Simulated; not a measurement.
FeN: hydrostatic pressure series

The calculation used an electronic-structure code, DFT PBE, scalar-relativistic, plane waves, PAW. Run with 420 eV cutoff, 18×18×18 k-mesh, Gaussian smearing of 0.10 eV, no spin polarisation.

Reference structure (relaxed):

```xyz
2
Lattice="0.0000 2.1116 2.1116 2.1116 0.0000 2.1116 2.1116 2.1116 0.0000" Properties=species:S:1:pos:R:3 pbc="T T T"
Fe    0.0000    0.0000    0.0000
N     3.1675    3.1675    3.1675
```

Cell and atoms are relaxed at each pressure within the symmetry of the start, at zero temperature, so transitions that lower the symmetry aren't seen. The k-mesh given is that at zero pressure and may differ at others. a, b and c are the lengths of the cell vectors above.

A cell with an odd number of electrons and no spin polarisation is a metal by construction and may be lower with spin.

| P (GPa) | V (Å³/atom) | V/V0 | a (Å) | b (Å) | c (Å) |
| --- | --- | --- | --- | --- | --- |
| -2 | 9.49 | 1.008 | 2.994 | 2.994 | 2.994 |
| 0 | 9.42 | 1.000 | 2.986 | 2.986 | 2.986 |
| 2 | 9.35 | 0.993 | 2.979 | 2.979 | 2.979 |
| 5 | 9.25 | 0.982 | 2.969 | 2.969 | 2.969 |
| 10 | 9.10 | 0.966 | 2.952 | 2.952 | 2.952 |
| 20 | 8.83 | 0.938 | 2.923 | 2.923 | 2.923 |
| 40 | 8.39 | 0.891 | 2.874 | 2.874 | 2.874 |

Q: What bulk modulus and pressure derivative fit these points?

A: A third-order Birch–Murnaghan fit gives B0 = 272 GPa and B0' = 4.3.

Time and hardware: 7 of the runs behind this (inputs of 2 atoms) took 6.1 to 28 s of wall time each (median 17 s), on one thread of Arm Neoverse V1 (where recorded). Of these: PBE cell relaxation, 28 s. Launch command of the longest: `dft run input.yaml --threads 1 --pin off --max-ram 2560MiB --backend cpu --events-out ev --progress --plain --runs-dir out`. Some hosts were shared with other jobs. The program was a development build.
